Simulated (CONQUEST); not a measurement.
## C under changes of volume

One of the cells (5.672 Å³/atom); the others are scaled copies at fixed shape and fractional positions:

```
CELL_PARAMETERS angstrom
2.52207 0.00000 0.00000
0.00000 2.52207 0.00000
0.00000 0.00000 3.56674
ATOMIC_POSITIONS crystal
C 0.00000 0.50000 0.25000
C 0.50000 0.00000 0.75000
C 0.00000 0.00000 0.50000
C 0.50000 0.50000 0.00000
```

This isn't the form of C at room conditions, which is graphite.

```yaml
Program: CONQUEST 1.3
Functional: PBE
Potentials_or_basis: PseudoDojo NC PBE, DZ, grid of 24 × 24 × 36 points
k_mesh: 10 × 10 × 8
Occupations: fermi-dirac, width 0.05 eV
Spin: no spin polarisation
```

```csv
volume (Å³/atom),energy over the lowest point (meV/atom),pressure (GPa),gap on the mesh (eV)
5.332,67.11,46.6,5.60
5.445,38.93,33.9,5.46
5.558,18.85,23.1,5.32
5.672,?,?,?
5.785,0.00,4.0,5.08
6.012,5.73,-11.6,4.86
```

**Question.** What does the run at 5.672 Å³/atom give?

**Answer.** Energy over the lowest point 6.08 meV/atom; pressure 13.5 GPa; gap on the mesh 5.19 eV.

Worked out: A Birch-Murnaghan fit of order 3 (a polynomial in V^(-2/3)) to the other rows has its minimum at 5.84 Å³/atom with B0 = V·E''(V) = 425 GPa and B' = 3.8. It gives 6.01 meV/atom at 5.672 Å³/atom, against the run's 6.08, and -dE/dV = 13.1 GPa, against 13.5. A parabola through the other rows of the gap, of slope -6.14 eV per unit of ln V there, gives 5.20 eV, against the run's 5.19.

Energies are extrapolated to zero smearing.

Caveats: the atomic basis is small; the basis of atomic orbitals isn't converged, which shifts pressures, moduli and gaps; the run breaks the cell's symmetry a little (some runs).

A mesh can miss the band edges.

Cost: 6 timed runs behind this (PBE equation of state) needed 37 to 42 s of wall time each (median 41 s), on one thread of Intel Xeon 6975P-C (Granite Rapids). Launch command: `OMP_NUM_THREADS=1 Conquest`. The hosts were shared with other jobs.
